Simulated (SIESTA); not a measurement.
Crystal: HoSb.

```
Ho Sb
1.0
     0.00000    3.06500    3.06500
     3.06500    0.00000    3.06500
     3.06500    3.06500    0.00000
Ho Sb
1 1
Cartesian
  0.0000 0.0000 0.0000
  3.0650 3.0650 3.0650
```

| Property | Result |
| --- | --- |
| Program | SIESTA 5.4.2 |
| Task | single point |
| Functional | PBE |
| Potentials or basis | PseudoDojo 0.4 standard with PseudoDojo 3+ lanthanides (4f in the core) (PBE files) |
| Basis | DZP (energy shift 0.002 Ry) |
| Grid cutoff | 800 Ry |
| Energy shift | 0.002 Ry |
| k mesh | 8 × 8 × 8 |
| Occupations | fermi-dirac, width 0.05 eV |
| Spin | collinear spin, ferromagnetic start |
| Starting moments | [4.0, 0.0] μB |

On this cell: pressure 1.2 GPa; largest force zero by symmetry; net moment 0.00 μB per cell; band gap on the k mesh none (metal or under the smearing width).

The same run follows on a disturbed copy (atoms moved at random, drawn with an rms of 0.05 Å):

```xyz
2
Lattice="0.0000 3.0650 3.0650 3.0650 0.0000 3.0650 3.0650 3.0650 0.0000" Properties=species:S:1:pos:R:3 pbc="T T T"
Ho   -0.0193    0.0175    0.0101
Sb    3.0343    3.0922    3.0836
```

**Question.** What changes?

**Answer.** The energy (extrapolated to zero smearing) moves by +0.4 meV/atom; pressure 1.2 GPa; largest force 0.095 eV/Å; net moment 0.00 μB per cell; band gap on the k mesh none (metal or under the smearing width).

Forces on the atoms (eV/Å):
```
Ho  -0.063  0.053  0.047
Sb   0.063 -0.053 -0.047
```

Caveats: the magnetic or orbital state may not be the lowest; semicore shells carry a single zeta, which can move pressures by several GPa and volumes by a few percent; spin-orbit coupling is left out, which moves the levels of the heavy elements; the 4f electrons are frozen in the core as for a trivalent ion, so they carry no moment and show no levels; the basis of atomic orbitals isn't converged, which shifts pressures, moduli and gaps.

Run times: of two timed runs behind this (PBE single point; inputs of 2 atoms), the shorter took 3 min of wall time and the longer 3.1 min, on one thread of Arm Neoverse V1. Launch command of the longer: `siesta < HoSb.fdf > HoSb.out 2>&1`. The hosts were shared with other jobs.
